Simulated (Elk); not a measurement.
SmCu: Fourier components of the all-electron density

```
Sm Cu
1.0
     3.52158    0.00000    0.00000
     0.00000    3.52158    0.00000
     0.00000    0.00000    3.52158
Sm Cu
1 1
Direct
  0.50000 0.50000 0.50000
  0.00000 0.00000 0.00000
```

Atom numbers follow the list: Sm1, Cu2.

The conventional cell has a = 3.522 Å, b = 3.522 Å, c = 3.522 Å, α = 90.00°, β = 90.00°, γ = 90.00°. Around Sm (atom 1) lie 8 Cu at 3.05 Å. Around Cu (atom 2) lie 8 Sm at 3.05 Å.

Structure from Materials Project entry mp-12586 (possibly hypothetical), not relaxed further.

Where the f shell is localised, expect the real compound to differ from this run without U.

Runs of this kind can end on a higher state of the open shell or of the magnetic order, so this needn't be the ground state of the method.

No spin–orbit coupling, which matters for the heavy atoms here.

Method: DFT, PBE, all-electron APW+lo, Dirac cores, scalar-relativistic bands in Elk 11.2.3 with local patches.

Numerical set-up: a Γ-centred 9×9×9 k mesh, Fermi–Dirac smearing of 0.0272 eV, R·Kmax = 8 on the mean sphere radius, lmax = 10, spin-polarised from start moments Sm1 up, ending with a cell moment of 6.27 μB; no run of a second program bears this one out, and levels, gaps and moments can depend on Elk's basis and start.

|F| is in electrons for the cell listed above (2 atoms), for atoms at rest (no thermal factor, no anomalous dispersion); h k l refer to that cell's reciprocal vectors, one member of each set of equal d and |F|.

```
  h k l  count   d (Å)  sin θ/λ (1/Å)  F modulus (e)
  1 0 0      6  3.5216          0.142          29.06
 1 -1 0     12  2.4901          0.201              ?
  1 1 1      8  2.0332          0.246              ?
  0 0 2      6  1.7608          0.284          65.12
  1 2 0     24  1.5749          0.317          23.92
 1 -2 1     24  1.4377          0.348          59.24
 0 2 -2     12  1.2451          0.402          54.76
  0 3 0     30  1.1739          0.426          21.49
  3 1 0     24  1.1136          0.449          51.16
 1 -3 1     24  1.0618          0.471          20.70
2 -2 -2      8  1.0166          0.492          48.18
 3 -2 0     24  0.9767          0.512          20.04
3 -1 -2     48  0.9412          0.531          45.70
  0 4 0      6  0.8804          0.568          43.54
2 -2 -3     24  0.8541          0.585          18.84
 4 -1 0     24  0.8541          0.585          18.88
  1 1 4     24  0.8300          0.602          41.65
  3 0 3     12  0.8300          0.602          41.68
 1 3 -3     24  0.8079          0.619              ?
  0 2 4     24  0.7874          0.635          40.00
 1 4 -2     48  0.7685          0.651          17.88
  3 2 3     24  0.7508          0.666          38.44
  4 2 2     24  0.7188          0.696          37.13
  3 0 4     24  0.7043          0.710          17.00
  5 0 0      6  0.7043          0.710          16.96
  1 3 4     48  0.6906          0.724          35.95
 5 0 -1     24  0.6906          0.724          35.94
 3 -3 3      8  0.6777          0.738          16.47
 5 1 -1     24  0.6777          0.738          16.55
 4 2 -3     48  0.6539          0.765          16.10
```

(1) Fill in the row 1 1 1.

(2) Fill in the row 1 -1 0.

(3) Fill in the row 1 3 -3.

(4) What is F(000)?

Answers

(1) |F| = 26.05 e.

(2) |F| = 73.70 e.

(3) |F| = 18.36 e.

(4) The number of electrons in the cell, 91.

Time and hardware: the Elk run behind this (2 atoms in its input) took 6.8 min on one thread (processor not recorded). Command: `OMP_NUM_THREADS=1 elk`.
